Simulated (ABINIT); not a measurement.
# CdO (Monteponite) (Fm-3m) in ABINIT: notebook

One crystal, CdO (Monteponite), is run at these levels: PBE, LDA; tasks: single point.

Program: ABINIT 10.8.3 (patched build). These are calculated values, not measurements. Logs are shortened: lines on timing, memory, paths and dates and some standing lists are left out, and cuts for length are marked. The log counts tension as positive stress, the text compression.

**1. The crystal as given**

It takes space group Fm-3m (No. 225, cubic). Conventional cell: a = 4.699 Å, b = 4.699 Å, c = 4.699 Å, α = 90.00°, β = 90.00°, γ = 90.00°. Cd (site symmetry m-3m) has 6 O at 2.35 Å as nearest neighbours. O (site symmetry m-3m) has 6 Cd at 2.35 Å as nearest neighbours.

**2. Single point, PBE (cell relaxed)**

run.abi reads:

```
pp_dirpath "./"
pseudos "Cd.upf, O.upf"

acell 3*1.0
rprim
     0.0000000000     4.5047877363     4.5047877363
     4.5047877363     0.0000000000     4.5047877363
     4.5047877363     4.5047877363     0.0000000000
ntypat 2
znucl 48 8
natom 2
typat 1 2
xred
     0.0000000000     0.0000000000     0.0000000000
     0.5000000000     0.5000000000     0.5000000000
chkprim 0
chksymtnons 0
tolsym 1.0e-6

ecut 51.0

kptopt 1
ngkpt 8 8 8
nshiftk 1
shiftk 0.0 0.0 0.0

ixc 11

nband 17
occopt 3
tsmear 0.05 eV

nstep 100
tolvrs 1.0e-10

iomode 3
prtwf 0
prtden 0
prteig 0
prtebands 0
enunit 1
```

Potentials or basis: PseudoDojo NC SR PBE v0.4.1 standard.

Started as:

```console
$ abinit run.abi > log 2>&1
```

run.abo:

```text
.Version 10.8.3 of ABINIT
 Symmetries : space group Fm -3 m (#225); Bravais cF (face-center cubic)
================================================================================
 Values of the parameters that define the memory need of the present run
     intxc =       0    ionmov =       0      iscf =       7    lmnmax =       6
     lnmax =       6     mgfft =      45  mpssoang =       3    mqgrid =    3001
     natom =       2  nloc_mem =       1    nspden =       1   nspinor =       1
    nsppol =       1      nsym =      48    n1xccc =    2501    ntypat =       2
    occopt =       3   xclevel =       2
       mpw =        3200          nfft =       91125          nkpt =          29
================================================================================
================================================================================

--------------------------------------------------------------------------------
------------- Echo of variables that govern the present computation ------------
--------------------------------------------------------------------------------
 -outvars: echo values of preprocessed input variables --------
            acell      1.0000000000E+00  1.0000000000E+00  1.0000000000E+00 Bohr
              amu      1.12411000E+02  1.59994000E+01
          chkprim           0
      chksymtnons           0
             ecut      5.10000000E+01 Hartree
           enunit           1
              ixc          11
         kptrlatt        8    0    0      0    8    0      0    0    8
          kptrlen      5.09658553E+01
            natom           2
            nband          17
            ngfft          45      45      45
             nkpt          29
            nstep         100
             nsym          48
           ntypat           2
           occopt           3
           prtden           0
        prtebands           0
           prteig           0
            prtwf           0
            rprim      0.0000000000E+00  4.5047877363E+00  4.5047877363E+00
                       4.5047877363E+00  0.0000000000E+00  4.5047877363E+00
                       4.5047877363E+00  4.5047877363E+00  0.0000000000E+00
          spgroup         225
           tolsym      1.00000000E-06
           tolvrs      1.00000000E-10
           tsmear      1.83746611E-03 Hartree
            typat      1  2
           xangst      0.0000000000E+00  0.0000000000E+00  0.0000000000E+00
                       2.3838310084E+00  2.3838310084E+00  2.3838310084E+00
            xcart      0.0000000000E+00  0.0000000000E+00  0.0000000000E+00
                       4.5047877363E+00  4.5047877363E+00  4.5047877363E+00
             xred      0.0000000000E+00  0.0000000000E+00  0.0000000000E+00
                       5.0000000000E-01  5.0000000000E-01  5.0000000000E-01
            znucl       48.00000    8.00000

================================================================================

 chkinp: Checking input parameters for consistency.

================================================================================
== DATASET  1 ==================================================================

--- !DatasetInfo
iteration_state: {dtset: 1, }
dimensions: {natom: 2, nkpt: 29, mband: 17, nsppol: 1, nspinor: 1, nspden: 1, mpw: 3200, }
cutoff_energies: {ecut:  51.0, pawecutdg:  -1.0, }
electrons: {nelect:   2.60000000E+01, charge:   0.00000000E+00, occopt:   3.00000000E+00, tsmear:   1.83746611E-03, }
meta: {optdriver: 0, ionmov: 0, optcell: 0, iscf: 7, paral_kgb: 0, }
...

 Exchange-correlation functional for the present dataset will be:
  GGA: Perdew-Burke-Ernzerhof functional - ixc=11
  J.P.Perdew, K.Burke, M.Ernzerhof, PRL 77, 3865 (1996)

 Real(R)+Recip(G) space primitive vectors, cartesian coordinates (Bohr,Bohr^-1):
 R(1)=  0.0000000  4.5047877  4.5047877  G(1)= -0.1109930  0.1109930  0.1109930
 R(2)=  4.5047877  0.0000000  4.5047877  G(2)=  0.1109930 -0.1109930  0.1109930
 R(3)=  4.5047877  4.5047877  0.0000000  G(3)=  0.1109930  0.1109930 -0.1109930
 Unit cell volume ucvol=  1.8283233E+02 bohr^3
 Angles (23,13,12)=  6.00000000E+01  6.00000000E+01  6.00000000E+01 degrees

 getcut: wavevector=  0.0000  0.0000  0.0000  ngfft=  45  45  45
         ecut(hartree)=     51.000   => boxcut(ratio)=   2.14839

--- Pseudopotential description ------------------------------------------------
- pspini: atom type   1  psp file is ./Cd.upf
12 -101130 2 -1 1368                          pspcod,pspxc,lmax,lloc,mmax
     nproj     2     2     2

- pspini: atom type   2  psp file is ./O.upf
12 -101130 2 -1 936                           pspcod,pspxc,lmax,lloc,mmax
     nproj     2     2     1

   7.63359783E+02                                ecore*ucvol(ha*bohr**3)
--------------------------------------------------------------------------------

================================================================================

--- !BeginCycle
iteration_state: {dtset: 1, }
solver: {iscf: 7, nstep: 100, nline: 4, wfoptalg: 0, }
tolerances: {tolvrs: 1.00E-10, }
...

     iter   Etot(hartree)      deltaE(h)  residm     vres2
 ETOT  1  -190.80014367570    -1.908E+02 3.017E+00 2.902E+03
 ETOT  2  -191.13875160779    -3.386E-01 4.692E-02 6.668E+03
 ETOT  3  -191.84718158618    -7.084E-01 2.377E-02 1.378E+02
 ETOT  4  -191.85486372794    -7.682E-03 2.714E-02 1.002E+02
 ETOT  5  -191.86417651353    -9.313E-03 2.812E-03 1.132E+01
 ETOT  6  -191.86560009184    -1.424E-03 1.442E-03 2.225E+00
 ETOT  7  -191.86586216796    -2.621E-04 7.985E-04 4.573E-01
 ETOT  8  -191.86593293772    -7.077E-05 4.506E-04 6.220E-04
 ETOT  9  -191.86593302709    -8.937E-08 5.392E-04 1.584E-06
 ETOT 10  -191.86593302682     2.696E-10 1.194E-04 2.667E-06
 ETOT 11  -191.86593302723    -4.112E-10 6.904E-05 2.723E-08
 ETOT 12  -191.86593302725    -2.177E-11 2.991E-05 2.131E-11

 At SCF step   12       vres2   =  2.13E-11 < tolvrs=  1.00E-10 =>converged.

 Cartesian components of stress tensor (hartree/bohr^3)
  sigma(1 1)=  2.41170434E-06  sigma(3 2)=  0.00000000E+00
  sigma(2 2)=  2.41170434E-06  sigma(3 1)=  0.00000000E+00
  sigma(3 3)=  2.41170434E-06  sigma(2 1)=  0.00000000E+00

--- !ResultsGS
iteration_state: {dtset: 1, }
comment   : Summary of ground state results
lattice_vectors:
- [  0.0000000,   4.5047877,   4.5047877, ]
- [  4.5047877,   0.0000000,   4.5047877, ]
- [  4.5047877,   4.5047877,   0.0000000, ]
lattice_lengths: [   6.37073,    6.37073,    6.37073, ]
lattice_angles: [ 60.000,  60.000,  60.000, ] # degrees, (23, 13, 12)
lattice_volume:   1.8283233E+02
convergence: {deltae: -2.177E-11, res2:  2.131E-11, residm:  2.991E-05, diffor: null, }
etotal    :  -1.91865933E+02
entropy   :   0.00000000E+00
fermie    :   2.84052890E-01
cartesian_stress_tensor: # hartree/bohr^3
- [  2.41170434E-06,   0.00000000E+00,   0.00000000E+00, ]
- [  0.00000000E+00,   2.41170434E-06,   0.00000000E+00, ]
- [  0.00000000E+00,   0.00000000E+00,   2.41170434E-06, ]
pressure_GPa:  -7.0955E-02
xred      :
- [  0.0000E+00,   0.0000E+00,   0.0000E+00, Cd]
- [  5.0000E-01,   5.0000E-01,   5.0000E-01,  O]
cartesian_forces: # hartree/bohr
- [ -5.83720367E-32,  -5.83720367E-32,   5.83720367E-32, ]
- [  5.83720367E-32,   5.83720367E-32,  -5.83720367E-32, ]
force_length_stats: {min:   1.01103333E-31, max:   1.01103333E-31, mean:   1.01103333E-31, }
...

 Integrated electronic density in atomic spheres:
 ------------------------------------------------
 Atom  Sphere_radius  Integrated_density
    1        2.00000         17.16174987
    2        2.00000          6.04058894
================================================================================

 ----iterations are completed or convergence reached----

 Mean square residual over all n,k,spin=   10.973E-08; max=  29.910E-06
 reduced coordinates (array xred) for    2 atoms
       0.000000000000      0.000000000000      0.000000000000
       0.500000000000      0.500000000000      0.500000000000
 rms dE/dt=  4.2940E-31; max dE/dt=  1.0518E-30; dE/dt below (all hartree)
    1       0.000000000000      0.000000000000      0.000000000000
    2       0.000000000000      0.000000000000      0.000000000000

 cartesian coordinates (angstrom) at end:
    1      0.00000000000000     0.00000000000000     0.00000000000000
    2      2.38383100838805     2.38383100838805     2.38383100838805

 cartesian forces (hartree/bohr) at end:
    1     -0.00000000000000    -0.00000000000000     0.00000000000000
    2      0.00000000000000     0.00000000000000    -0.00000000000000
 frms,max,avg= 5.8372037E-32 5.8372037E-32   0.000E+00  0.000E+00  0.000E+00 h/b

 cartesian forces (eV/Angstrom) at end:
    1     -0.00000000000000    -0.00000000000000     0.00000000000000
    2      0.00000000000000     0.00000000000000    -0.00000000000000
 frms,max,avg= 3.0016108E-30 3.0016108E-30   0.000E+00  0.000E+00  0.000E+00 e/A
 length scales=  1.000000000000  1.000000000000  1.000000000000 bohr
              =  0.529177210544  0.529177210544  0.529177210544 angstroms
 Fermi (or HOMO) energy (eV) =   7.72947   Average Vxc (eV)= -11.77588
 Eigenvalues (   eV  ) for nkpt=  29  k points:
 kpt#   1, nband= 17, wtk=  0.00195, kpt=  0.0000  0.0000  0.0000 (reduced coord)
 -92.86322  -53.94160  -53.94160  -53.94160   -9.42629    0.95723    0.95723    0.95723
   1.23502    1.23502    6.39221    6.39221    6.39221    7.10806   22.18764   24.33079
  24.33161
 prteigrs : prtvol=0 or 1, do not print more k-points.

--- !EnergyTerms
iteration_state     : {dtset: 1, }
comment             : Components of total free energy in Hartree
kinetic             :  7.26055713210841E+01
hartree             :  5.02049197768095E+01
xc                  : -2.84187494643862E+01
Ewald energy        : -1.25451846402295E+02
psp_core            :  4.17519038626086E+00
local_psp           : -1.66707751070234E+02
non_local_psp       :  1.72676745882460E+00
internal            : -1.91865897993937E+02
'-kT*entropy'       : -3.50333180098198E-05
total_energy        : -1.91865933027255E+02
total_energy_eV     : -5.22093801105015E+03
band_energy         : -1.77449775864952E+01
...

 Cartesian components of stress tensor (hartree/bohr^3)
  sigma(1 1)=  2.41170434E-06  sigma(3 2)=  0.00000000E+00
  sigma(2 2)=  2.41170434E-06  sigma(3 1)=  0.00000000E+00
  sigma(3 3)=  2.41170434E-06  sigma(2 1)=  0.00000000E+00

-Cartesian components of stress tensor (GPa)         [Pressure= -7.0955E-02 GPa]
- sigma(1 1)=  7.09547913E-02  sigma(3 2)=  0.00000000E+00
- sigma(2 2)=  7.09547913E-02  sigma(3 1)=  0.00000000E+00
- sigma(3 3)=  7.09547913E-02  sigma(2 1)=  0.00000000E+00

== END DATASET(S) ==============================================================
================================================================================

 -outvars: echo values of variables after computation  --------
            acell      1.0000000000E+00  1.0000000000E+00  1.0000000000E+00 Bohr
           etotal     -1.9186593303E+02
            fcart     -5.8372036701E-32 -5.8372036701E-32  5.8372036701E-32
                       5.8372036701E-32  5.8372036701E-32 -5.8372036701E-32
            rprim      0.0000000000E+00  4.5047877363E+00  4.5047877363E+00
                       4.5047877363E+00  0.0000000000E+00  4.5047877363E+00
                       4.5047877363E+00  4.5047877363E+00  0.0000000000E+00
           strten      2.4117043359E-06  2.4117043359E-06  2.4117043359E-06
                       0.0000000000E+00  0.0000000000E+00  0.0000000000E+00
           xangst      0.0000000000E+00  0.0000000000E+00  0.0000000000E+00
                       2.3838310084E+00  2.3838310084E+00  2.3838310084E+00
             xred      0.0000000000E+00  0.0000000000E+00  0.0000000000E+00
                       5.0000000000E-01  5.0000000000E-01  5.0000000000E-01
 Calculation completed.
```

Wall time 67 s (1 thread of Arm Neoverse V1, shared host); peak memory 0.1 GiB.

Results:

| Item | Value |
| --- | --- |
| Free energy | -5220.9380 eV |
| Band gap on the k mesh | none (metal or under the smearing width) |
| Valence electrons inside the program's atomic spheres | Cd 17.16; O 6.04 |

Levels at points of the mesh, in eV from the Fermi level:
| k point | band 11 | band 12 | band 13 | band 14 | band 15 | band 16 |
| --- | --- | --- | --- | --- | --- | --- |
| (0.00, 0.00, 0.00) | -1.34 | -1.34 | -1.34 | -0.62 | 14.46 | 16.60 |
| (0.50, 0.00, 0.00) | -3.84 | -0.15 | -0.15 | 4.29 | 6.87 | 11.56 |
| (0.50, 0.50, 0.00) | -4.15 | -2.25 | -2.25 | 3.59 | 8.20 | 10.94 |

Caveat: the cutoff is too short for stress, so the log's stress isn't used; this crystal is a semiconductor, whose small gap the functional closes, so the metal is an error of the method.

**3. Single point, LDA**

run.abi reads:

```
# Pseudopotentials
pp_dirpath "./"
pseudos "Cd.LDA_PW-JTH.xml, O.LDA_PW-JTH.xml"

# Structure
acell 3*1.0
rprim
     0.0000000000     4.4399115298     4.4399115298
     4.4399115298     0.0000000000     4.4399115298
     4.4399115298     4.4399115298     0.0000000000
ntypat 2
znucl 48 8
natom 2
typat 1 2
xred
     0.0000000000     0.0000000000     0.0000000000
     0.5000000000     0.5000000000     0.5000000000

# Plane-wave basis
ecut 489.804952 eV
pawecutdg 36.0

# k points
kptopt 1
ngkpt 8 8 8
nshiftk 1
shiftk 0.0 0.0 0.0

# Exchange and correlation
ixc 7

# Bands and occupations
nband 13
occopt 3
tsmear 0.00183747

# SCF cycle
nstep 100
tolvrs 1.0e-9

# Output
iomode 3
prtwf 0
prtden 0
prteig 0
prtebands 0
enunit 2
```

Potentials or basis: JTH PAW LDA v2.0.

Started as:

```console
$ abinit run.abi > log 2>&1
```

run.abo:

```text
.Version 10.8.3 of ABINIT
 Symmetries : space group Fm -3 m (#225); Bravais cF (face-center cubic)
================================================================================
 Values of the parameters that define the memory need of the present run
     intxc =       0    ionmov =       0      iscf =      17    lmnmax =      18
     lnmax =       6     mgfft =      24  mpssoang =       3    mqgrid =    3001
     natom =       2  nloc_mem =       2    nspden =       1   nspinor =       1
    nsppol =       1      nsym =      48    n1xccc =       1    ntypat =       2
    occopt =       3   xclevel =       1
       mpw =         652          nfft =       13824          nkpt =          29
 PAW method is used; the additional fine FFT grid is defined by:
   mgfftf=        36    nfftf =     46656
================================================================================
================================================================================

--------------------------------------------------------------------------------
------------- Echo of variables that govern the present computation ------------
--------------------------------------------------------------------------------
 -outvars: echo values of preprocessed input variables --------
            acell      1.0000000000E+00  1.0000000000E+00  1.0000000000E+00 Bohr
              amu      1.12411000E+02  1.59994000E+01
             ecut      1.80000000E+01 Hartree
           enunit           2
              ixc           7
         kptrlatt        8    0    0      0    8    0      0    0    8
          kptrlen      5.02318648E+01
            natom           2
            nband          13
            ngfft          24      24      24
          ngfftdg          36      36      36
             nkpt          29
            nstep         100
             nsym          48
           ntypat           2
           occopt           3
        pawecutdg      3.60000000E+01 Hartree
           prtden           0
        prtebands           0
           prteig           0
            prtwf           0
            rprim      0.0000000000E+00  4.4399115298E+00  4.4399115298E+00
                       4.4399115298E+00  0.0000000000E+00  4.4399115298E+00
                       4.4399115298E+00  4.4399115298E+00  0.0000000000E+00
          spgroup         225
           tolvrs      1.00000000E-09
[... 162 lines left out ...]
   0.16146    0.19364    0.74324    0.75487    0.83447
      occupation numbers for kpt#   1
   2.00000    2.00000    2.00000    2.00000    2.00000    2.00000    2.00000    2.00000
   2.00000    2.00000    0.00000    0.00000    0.00000
 prteigrs : prtvol=0 or 1, do not print more k-points.

 Fermi (or HOMO) energy (eV) =   5.96185   Average Vxc (eV)= -11.52047
 Eigenvalues (   eV  ) for nkpt=  29  k points:
 kpt#   1, nband= 13, wtk=  0.00195, kpt=  0.0000  0.0000  0.0000 (reduced coord)
 -11.34053   -0.84400   -0.84400   -0.84400   -0.54314   -0.54314    4.39361    4.39361
   4.39361    5.26923   20.22470   20.54096   22.70698
 prteigrs : prtvol=0 or 1, do not print more k-points.

--- !EnergyTerms
iteration_state     : {dtset: 1, }
comment             : Components of total free energy in Hartree
kinetic             :  2.04149791901271E+01
hartree             :  1.08038151644817E+01
xc                  : -6.06345440565222E+00
Ewald energy        : -5.53049707278041E+01
psp_core            :  3.01990012247198E+00
local_psp           : -3.87572475358835E+01
PAW spherical_terms :  2.06171068823577E+00
internal            : -6.38252675040234E+01
'-kT*entropy'       : -3.38511073203779E-05
total_energy        : -6.38253013551307E+01
total_energy_eV     : -1.73677492744060E+03
...

--- !EnergyTermsDC
iteration_state     : {dtset: 1, }
comment             : '"Double-counting" decomposition of free energy'
band_energy         : -2.55161363298522E-01
Ewald energy        : -5.53049707278041E+01
psp_core            :  3.01990012247198E+00
xc_dc               : -9.20142502803584E+00
PAW spherical_terms : -2.08360978495845E+00
internal            : -6.38252667816249E+01
'-kT*entropy'       : -3.38511073203779E-05
total_energy_dc     : -6.38253006327323E+01
total_energy_dc_eV  : -1.73677490778313E+03
...

--- !EnergyTermsWithPAWCore
iteration_state     : {dtset: 1, }
comment             : 'Components of total free energy, including PAW core contributions'
Total energy        : -5.66447726399005E+03
Total energy DC     : -5.66447726326765E+03
Total energy (eV)   : -1.54138278712011E+05
Total energy DC (eV): -1.54138278692354E+05
...

 Cartesian components of stress tensor (hartree/bohr^3)
  sigma(1 1)=  2.69947624E-04  sigma(3 2)=  0.00000000E+00
  sigma(2 2)=  2.69947624E-04  sigma(3 1)=  0.00000000E+00
  sigma(3 3)=  2.69947624E-04  sigma(2 1)=  0.00000000E+00

-Cartesian components of stress tensor (GPa)         [Pressure= -7.9421E+00 GPa]
- sigma(1 1)=  7.94213331E+00  sigma(3 2)=  0.00000000E+00
- sigma(2 2)=  7.94213331E+00  sigma(3 1)=  0.00000000E+00
- sigma(3 3)=  7.94213331E+00  sigma(2 1)=  0.00000000E+00

== END DATASET(S) ==============================================================
================================================================================

 -outvars: echo values of variables after computation  --------
            acell      1.0000000000E+00  1.0000000000E+00  1.0000000000E+00 Bohr
           etotal     -6.3825300633E+01
            fcart     -0.0000000000E+00 -0.0000000000E+00 -0.0000000000E+00
                      -0.0000000000E+00 -0.0000000000E+00 -0.0000000000E+00
            rprim      0.0000000000E+00  4.4399115298E+00  4.4399115298E+00
                       4.4399115298E+00  0.0000000000E+00  4.4399115298E+00
                       4.4399115298E+00  4.4399115298E+00  0.0000000000E+00
           strten      2.6994762434E-04  2.6994762434E-04  2.6994762434E-04
                       0.0000000000E+00  0.0000000000E+00  0.0000000000E+00
           xangst      0.0000000000E+00  0.0000000000E+00  0.0000000000E+00
                       2.3494999984E+00  2.3494999984E+00  2.3494999984E+00
             xred      0.0000000000E+00  0.0000000000E+00  0.0000000000E+00
                       5.0000000000E-01  5.0000000000E-01  5.0000000000E-01
 Calculation completed.
```

Wall time 9.1 s (1 thread of Arm Neoverse V1, shared host); peak memory 0.08 GiB.

What came out:

```
Free energy                                           : -1736.7749 eV
Band gap on the k mesh                                : none (metal or under the smearing width)
Valence electrons inside the program's atomic spheres : Cd 10.43; O 4.42
```

Caveat: the cutoff is too short for stress, so the log's stress isn't used; this crystal is a semiconductor, whose small gap the functional closes, so the metal is an error of the method.

(Part 1 of 2 ends here.)
